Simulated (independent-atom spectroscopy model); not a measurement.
Peak areas are calculated for a homogeneous solid (computed cross sections, dipole angular factors, TPP-2M paths, tabulated binding energies of the elements, no chemical shifts). The TPP-2M gap parameter is set to 0, which shortens the paths if the solid is an insulator. At this photon energy non-dipole terms are ignored and TPP-2M is extrapolated. Listed are full shells bound by more than 14 eV, with kinetic energy above 150 eV and area above 1 % of the strongest (a doublet is listed only if both partners pass the cuts on binding and kinetic energy, and then whole if its stronger partner passes 1 %); Auger lines and the 2s levels of N, O and F are left out, and shallow levels are bands in real solids. Conditions: photon energy 9251.7 eV, 45° between source and analyser; density 5.608 g/cm³.

Question: Which composition gives this spectrum?

| binding energy (eV) | relative intensity |
| --- | --- |
| 75.1 | 7.2 |
| 77.3 | 4.0 |
| 122.5 | 13.8 |
| 160.7 | 13.0 |
| 166.5 | 7.2 |
| 229.6 | 18.1 |
| 294.6 | 1.3 |
| 297.3 | 0.70 |
| 378.6 | 5.3 |
| 932.7 | 51.6 |
| 952.3 | 28.2 |
| 1096.7 | 87.3 |
| 1433.9 | 81.1 |
| 1474.3 | 45.0 |
| 1652.0 | 100.0 |
| 3608.4 | 52.4 |
| 8979.0 | 90.2 |

In this model the signal per atom, relative to the largest, is 0.430 for the peak at 8979.0, 0.636 for the peak at 1652.0, 1.00 for the peak at 3608.4.

A. KCu₂Se₂
B. KCu₃Se₂
C. KCu₄Se₃
D. K₃Cu₈Se₆

Answer: C. Assignments: 75.1 Cu 3p3/2, 77.3 Cu 3p1/2, 122.5 Cu 3s, 160.7 Se 3p3/2, 166.5 Se 3p1/2, 229.6 Se 3s, 294.6 K 2p3/2, 297.3 K 2p1/2, 378.6 K 2s, 932.7 Cu 2p3/2, 952.3 Cu 2p1/2, 1096.7 Cu 2s, 1433.9 Se 2p3/2, 1474.3 Se 2p1/2, 1652.0 Se 2s, 3608.4 K 1s, 8979.0 Cu 1s. Intensity over signal per atom gives Cu 90.2/0.430 ≈ 210, Se 100.0/0.636 ≈ 160, K 52.4/1.00 ≈ 52, in the ratio 4 : 3 : 1.
